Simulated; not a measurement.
## TaRu: the effect of functional

TaRu:

```
Ta Ru
1.0
     1.63177   -2.30997    0.00000
     1.63177    2.30997    0.00000
     0.00000    0.00000    4.10617
Ta Ru
1 1
Direct
  0.50000 0.50000 0.50000
  0.00000 0.00000 0.00000
```

The cell comes from a database or a generator and needn't be the stable form of this composition.

The cell isn't the ideal one: volume scaled by 0.96.

Alike in all runs:

| Quantity | Value |
| --- | --- |
| Program | unnamed code |
| Task | single point |
| Potentials or basis | all-electron LAPW, scalar-relativistic |
| Basis error allowed | 0.001 eV/atom |
| k mesh | 10 × 10 × 7 |
| Occupations | fermi-dirac, width 0.05 eV |
| Spin | no spin polarisation |

| functional | cutoff | pressure (GPa) |
| --- | --- | --- |
| LDA | 305 eV (chosen from the basis error) | -4.3 |
| PBEsol | 306 eV (chosen from the basis error) | ? |
| r2SCAN | 306 eV (chosen from the basis error) | 5.4 |

**Question.** What does the run with functional PBEsol give?

**Answer.** Pressure 1.3 GPa.

Runs at the PBE level aren't shown here.

Wall-clock times with 2 atoms in the input: PBEsol single point, 58 s; LDA single point, 65 s; r2SCAN single point, 76 s. They ran on one thread of Intel Xeon Platinum 8259CL (Skylake/Cascade Lake). This isn't a like-for-like benchmark. The hosts were shared, so the times are rough. The program was a development build.
